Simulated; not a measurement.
Runs of the program on Te3As2 (Kalgoorlieite). Symmetry: C2/m, No. 12, monoclinic system. Conventional cell: a = 14.357 Å, b = 4.020 Å, c = 9.899 Å, α = 90.00°, β = 95.11°, γ = 90.00°. Te (site symmetry m) is surrounded by 3 As at 2.76 to 2.82 Å. Te (site symmetry m) has 3 As at 2.65 to 2.95 Å as nearest neighbours. Te (site symmetry m) is surrounded by 3 As at 2.74 to 2.99 Å. As (site symmetry m) has 3 Te at 2.65 to 2.74 Å as nearest neighbours. As (site symmetry m) is surrounded by 6 Te at 2.76 to 2.99 Å.

```csv
task,level,cell,k mesh,cutoff (eV),smearing,level,run kind,N empty bands,ecut chi,band energy target,gap on the mesh (eV),pressure (GPa),relaxed volume (Å³/atom),largest force (eV/Å)
relaxation of cell and atoms,PBEsol,relaxed,7 × 7 × 3,420,fermi-dirac 0.05 eV,-,-,-,-,-,0.34,0.0,27.54,0.01
relaxation of cell and atoms,LDA,relaxed,7 × 7 × 3,420,fermi-dirac 0.05 eV,-,-,-,-,-,(c),0.0,26.80,0.01
relaxation of cell and atoms,r2SCAN+D3(BJ),relaxed,7 × 7 × 3,500,fermi-dirac 0.05 eV,-,-,-,-,-,0.64,0.0,29.07,0.01
relaxation of cell and atoms,r2SCAN+rVV10,relaxed,7 × 7 × 3,500,fermi-dirac 0.05 eV,-,-,-,-,-,0.63,0.0,29.19,0.01
band structure,LDA,as given,7 × 7 × 3,420,fermi-dirac 0.05 eV,-,-,-,-,-,0.43,(d),-,(b)
band structure,HSE06,as given,6 × 6 × 2,420,fixed,hse06,scf,-,-,-,0.78,-,-,(a)
```

Alike in all rows: potentials or basis built-in PAW; no spin polarisation.

Problem. Fill in the values left out.

Solution. (a) 0.29; (b) 0.15; (c) 0.23; (d) -1.9.

Caveats: spin-orbit coupling is left out, which moves the levels of the heavy elements; the PAW data sets come from PBE, with cores solved anew for the run's functional, which leaves a small shift of forces and pressure; odd divisions of the mesh miss points on the zone boundary, where band edges often lie, so the gap on the mesh can be too wide (some runs); the plane-wave basis is chosen anew once the cell has moved, so the energies of steps on either side of that aren't comparable (some runs); the k mesh misses the band edges, so the gap on the mesh is wider than the one along the path (some runs).

A k mesh can miss the band edges, and the runs leave out spin-orbit coupling on As, Te.

Not every run made on this cell is shown here.

Time and hardware: 6 timed runs behind this (inputs of 10 atoms) needed 59 s to 5.6 min of wall time each (median 3.8 min), on 2 to 4 threads of various AMD EPYC, Arm Neoverse and Intel Xeon processors, plus one NVIDIA H100 GPU for one of the runs. For example: LDA band structure, 59 s on 4 threads; PBEsol cell relaxation, 79 s on 4 threads; LDA cell relaxation, 3.1 min on 4 threads; r2SCAN+D3(BJ) cell relaxation, 4.4 min on 4 threads; HSE06 band structure, 4.9 min on one NVIDIA H100 GPU, with 2 threads. Each time covers all that its run computed. The hosts were shared, so the times are rough. The program was a development build.
